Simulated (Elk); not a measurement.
**ZrRu: levels along high-symmetry lines**

```yaml
crystal:
  lattice:
    - [3.26200, 0.00000, 0.00000]
    - [0.00000, 3.26200, 0.00000]
    - [0.00000, 0.00000, 3.26200]
  atoms:
    - { symbol: Zr, position: [0.50000, 0.50000, 0.50000] }
    - { symbol: Ru, position: [0.00000, 0.00000, 0.00000] }
```

Atoms are numbered in the order listed.

The cell is the one relaxed in the Materials Project (mp-214), not relaxed further here; entries there can be hypothetical.

The calculation used DFT, PBE, all-electron APW+lo, Dirac cores, scalar-relativistic bands in Elk 11.2.3 with local patches.

Numerical set-up: a Γ-centred 10×10×10 k mesh, Fermi–Dirac smearing of 0.0272 eV, R·Kmax = 8 on the mean sphere radius, lmax = 10, no spin polarisation; no run of a second program bears this one out, and levels, gaps and moments can depend on Elk's basis and start.

Points in fractions of the reciprocal vectors of this cell: Γ (0, 0, 0), X (0, 0.5, 0), M (0.5, 0.5, 0), R (0.5, 0.5, 0.5). The path joins them by straight lines in the order Γ–X–M–Γ–R–X–R–M; legs that retrace an earlier one aren't tabulated. Energies are in eV from the Fermi level.

Problem. Metal or insulator at this level of theory?

Solution. No gap opens: metallic or semimetallic.

Problem. Tabulate bands 10 to 17, counted from the lowest band of the run, along the path.

Solution. 
```tsv
k (1/Å)	point	band 10	band 11	band 12	band 13	band 14	band 15	band 16	band 17
0.00	Γ	-4.78	-4.78	-1.63	-1.63	-1.63	1.76	1.76	4.82
0.16		-4.71	-4.66	-1.64	-1.64	-1.59	1.60	1.82	4.35
0.32		-4.51	-4.35	-1.67	-1.67	-1.48	1.17	1.96	3.42
0.48		-4.19	-3.91	-1.70	-1.70	-1.32	0.54	2.06	2.50
0.64		-3.78	-3.48	-1.71	-1.71	-1.13	-0.16	1.76	1.76
0.80		-3.36	-3.23	-1.70	-1.70	-0.98	-0.78	1.27	1.27
0.96	X	-3.25	-3.15	-1.68	-1.68	-1.06	-0.91	1.10	1.10
1.12		-3.33	-3.10	-1.81	-1.76	-1.23	-0.64	0.76	1.50
1.28		-3.62	-2.76	-2.11	-1.80	-1.46	0.11	0.54	2.13
1.44		-4.00	-2.47	-2.34	-2.13	-0.72	0.45	0.92	2.43
1.61		-4.32	-2.80	-2.75	-1.30	0.23	0.44	1.69	2.39
1.77		-4.53	-3.01	-3.00	-0.43	0.48	1.13	1.97	2.25
1.93	M	-4.60	-3.09	-3.09	0.01	0.60	1.57	1.57	2.41
2.09		-4.53	-3.05	-2.97	-0.39	0.29	1.45	1.76	2.28
2.25		-4.31	-2.92	-2.63	-1.18	-0.46	1.21	1.90	1.97
2.41		-4.02	-2.72	-2.12	-2.05	-1.28	0.99	1.51	2.00
2.57		-3.90	-2.86	-2.47	-1.77	-1.56	1.03	1.29	1.94
2.73		-4.05	-3.58	-2.20	-1.85	-1.22	1.21	1.64	1.86
2.89		-4.34	-4.15	-1.95	-1.75	-1.25	1.34	1.80	2.65
3.05		-4.60	-4.55	-1.75	-1.66	-1.46	1.56	1.77	3.80
3.21		-4.76	-4.75	-1.64	-1.63	-1.61	1.73	1.76	4.67
3.29	Γ	-4.78	-4.78	-1.63	-1.63	-1.63	1.76	1.76	4.82
3.37		-4.75	-4.75	-1.64	-1.64	-1.61	1.75	1.75	4.63
3.53		-4.58	-4.58	-1.72	-1.72	-1.43	1.67	1.67	3.52
3.69		-4.25	-4.25	-1.90	-1.90	-1.24	1.60	1.60	2.34
3.84		-3.80	-3.80	-2.15	-2.15	-1.43	1.62	1.62	1.89
4.00		-3.30	-3.30	-2.42	-2.42	-2.12	1.73	1.73	2.47
4.16		-2.83	-2.83	-2.83	-2.63	-2.63	1.70	1.70	2.74
4.32		-2.85	-2.83	-2.83	-2.38	-2.38	1.34	1.34	3.14
4.48		-2.88	-2.88	-2.26	-2.11	-2.11	0.87	0.87	3.78
4.64		-2.84	-2.84	-1.95	-1.95	-1.89	0.46	0.46	4.47
4.80		-2.75	-2.75	-1.91	-1.91	-1.83	0.18	0.18	5.01
4.96	R	-2.70	-2.70	-1.91	-1.91	-1.91	0.08	0.08	5.22
5.12		-2.84	-2.71	-2.03	-1.90	-1.69	0.12	0.22	4.91
5.28		-3.12	-2.73	-2.30	-1.93	-1.33	0.24	0.55	4.18
5.44		-3.39	-2.73	-2.59	-2.01	-1.07	0.39	0.90	3.27
5.60		-3.54	-2.82	-2.70	-2.09	-1.00	0.53	1.15	2.30
5.76		-3.58	-2.99	-2.61	-2.08	-1.12	0.66	1.26	1.36
5.92		-3.51	-3.09	-2.42	-1.89	-1.33	0.47	0.76	1.24
6.08		-3.37	-3.13	-2.13	-1.54	-1.47	-0.32	0.85	1.17
6.24		-3.27	-3.15	-1.78	-1.67	-1.01	-0.94	0.98	1.11
6.32	X	-3.25	-3.15	-1.68	-1.68	-1.06	-0.91	1.10	1.10
7.68	R	-2.70	-2.70	-1.91	-1.91	-1.91	0.08	0.08	5.22
7.83		-2.80	-2.80	-2.22	-1.69	-1.69	0.07	0.22	4.89
7.98		-2.95	-2.95	-2.88	-1.20	-1.20	0.06	0.45	4.18
8.12		-3.53	-3.05	-3.05	-0.55	-0.55	0.04	0.57	3.48
8.27		-3.99	-3.09	-3.09	0.03	0.19	0.19	0.62	2.95
8.42		-4.36	-3.09	-3.09	0.02	0.61	0.93	0.93	2.60
8.57		-4.57	-3.09	-3.09	0.01	0.60	1.48	1.48	2.43
8.64	M	-4.60	-3.09	-3.09	0.01	0.60	1.57	1.57	2.41
```

Time and hardware: the Elk run behind this (2 atoms in its input) needed 49 s (wall time) on one thread of Arm Neoverse V2. Command: `OMP_NUM_THREADS=1 elk`. The host was shared with other jobs, which can slow a run.
